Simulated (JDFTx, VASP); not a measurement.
This is a calculation of SiRu for VASP 6.6.1. The cell comes from a database or a generator and needn't be the stable form of this composition.

Contents of INCAR:

```
SYSTEM = SiRu
PREC = Accurate
ENCUT = 500
EDIFF = 1E-7
ISMEAR = 0
SIGMA = 0.02
LREAL = .False.
LASPH = .True.
NELM = 60
ALGO = Fast
ISIF = 2
LWAVE = .False.
LCHARG = .False.
GGA = CA
```

KPOINTS

```
regular mesh
0
Gamma
  9 9 9
  0 0 0
```

Contents of POSCAR:

```
SiRu
1.0
    2.9161240700      0.0000000000      0.0000000000
    0.0000000000      2.9161240700      0.0000000000
    0.0000000000      0.0000000000      2.9161240700
Ru Si
1 1
Direct
    0.0000000000      0.0000000000      0.0000000000
    0.5000000000      0.5000000000      0.5000000000
```

Potentials or basis: VASP PAW LDA potentials, release 64 (Ru, Si).

Launch:

```console
$ cat potpaw_LDA.64/Ru/POTCAR potpaw_LDA.64/Si/POTCAR > POTCAR
$ mpirun -np 1 vasp_std > vasp.out
```

Problem. Set up the same calculation for JDFTx 1.7.0 (patched build). Potentials or basis there: PseudoDojo-SR-LDA-0.4.1-standard with smoothed tails, cutoff 1197 eV.

Solution. As run (cutoffs and basis follow the program's own potentials, and thresholds, step limits or extra output files can differ):

File SiRu.in:

```
include SiRu.lattice
coords-type Lattice
include SiRu.ionpos

ion-species pseudo/Ru.upf
ion-species pseudo/Si.upf
elec-cutoff 44 352
elec-ex-corr lda-PW
kpoint-folding 9 9 9
elec-smearing Gauss 0.00036749322
elec-n-bands 16
electronic-SCF nIterations 100 energyDiffThreshold 1e-09
electronic-minimize nIterations 30 energyDiffThreshold 1e-7
converge-empty-states yes
forces-output-coords Cartesian

dump-name run.$VAR
dump End Ecomponents EigStats BandEigs Kpoints Forces Stress
```

SiRu.lattice

```
lattice \
    5.5106758377     0.0000000000     0.0000000000 \
    0.0000000000     5.5106758377     0.0000000000 \
    0.0000000000     0.0000000000     5.5106758377
```

SiRu.ionpos

```
ion Ru     0.0000000000     0.0000000000     0.0000000000 1
ion Si     0.5000000000     0.5000000000     0.5000000000 1
```

Potentials or basis: PseudoDojo-SR-LDA-0.4.1-standard with smoothed tails.

Command:

```sh
$ jdftx -c 1 -i SiRu.in -o SiRu.out
```

Both were run:

|  | VASP | JDFTx |
| --- | --- | --- |
| Pressure | -5.1 GPa | -6.2 GPa |

The potentials hold 12 and 20 valence electrons a cell.

The two programs' LDA may be different fits to the electron gas.

Pressure is positive in compression.

Wall times: LDA single point in JDFTx, 54 s on one thread of Intel Xeon Platinum 8375C (Ice Lake). Each time covers all that its run computed. The hosts were shared, so the times are rough.
